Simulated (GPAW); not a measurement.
Set up this calculation in GPAW 26.7.0, as an ASE script.

```
Task                : single point
Functional          : PBE
Potentials or basis : GPAW PAW data sets (gpaw-data 1.2.1)
Cutoff              : 500 eV
Basis               : pw
k mesh              : 7 × 7 × 4
Occupations         : fermi-dirac, width 0.05 eV
Spin                : no spin polarisation
Hubbard terms       : Ti d U = 8 eV
Maxiter             : 120
Convergence         : default
```

The structure of TiAs lies in TiAs.cif:

```cif
data_TiAs
_cell_length_a 3.68018750
_cell_length_b 3.68018750
_cell_length_c 6.02366704
_cell_angle_alpha 90.00000000
_cell_angle_beta 90.00000000
_cell_angle_gamma 120.00000000
_space_group_name_H-M_alt 'P1'
_space_group_name_Hall 'P 1'
_space_group_IT_number 1
loop_
_space_group_symop_operation_xyz
'x,y,z'
loop_
_atom_site_label
_atom_site_type_symbol
_atom_site_symmetry_multiplicity
_atom_site_Wyckoff_symbol
_atom_site_fract_x
_atom_site_fract_y
_atom_site_fract_z
_atom_site_occupancy
As1 As 1 a 0.3333333333 0.6666666667 0.2500000000 1
As2 As 1 a 0.6666666667 0.3333333333 0.7500000000 1
Ti1 Ti 1 a 0.0000000000 0.0000000000 0.0000000000 1
Ti2 Ti 1 a 0.0000000000 0.0000000000 0.5000000000 1
```

The cell is a database's computed one.

These files were run (other wordings do the same):

run.py

```python
from ase.dft.bandgap import bandgap
from ase.io import read, write
from ase.units import GPa
from gpaw import GPAW, PW

atoms = read('TiAs.cif')

calc = GPAW(mode=PW(500),
            xc='PBE',
            kpts={'size': (7, 7, 4), 'gamma': True},
            occupations={'name': 'fermi-dirac', 'width': 0.05},
            setups={'Ti': ':d,8.0'},
            nbands=33,
            maxiter=120,
            txt='gpaw.txt')
atoms.calc = calc
energy = atoms.get_potential_energy()
forces = atoms.get_forces()
stress = atoms.get_stress()
calc.write('gs.gpw')
write('result.traj', atoms)
print(f'Energy: {energy:.6f} eV')
print('Forces (eV/A):')
print(forces.round(4))
print('Stress (GPa):', (stress / GPa).round(3))
print('Fermi level:', round(calc.get_fermi_level(), 4), 'eV')
print(f'Gap: {bandgap(calc)[0]:.4f} eV, direct: {bandgap(calc, direct=True)[0]:.4f} eV')
```

Potentials or basis: GPAW PAW data sets (gpaw-data 1.2.1), pw.

The run is started by

```sh
$ OMP_NUM_THREADS=1 python run.py
```

Results of the run:

```yaml
Pressure: 12.4 GPa
Band_gap_on_the_k_mesh: none (metal or under the smearing width)
```

Caveat: the cutoff is short for stress and forces, so pressures can be off by a GPa or more; U without spin polarisation on a metal has little footing; the U is typed as a test and isn't derived for this compound.

Run time: 46 s on 1 thread of Arm Neoverse V2, on a shared host, peak memory 0.18 GiB.
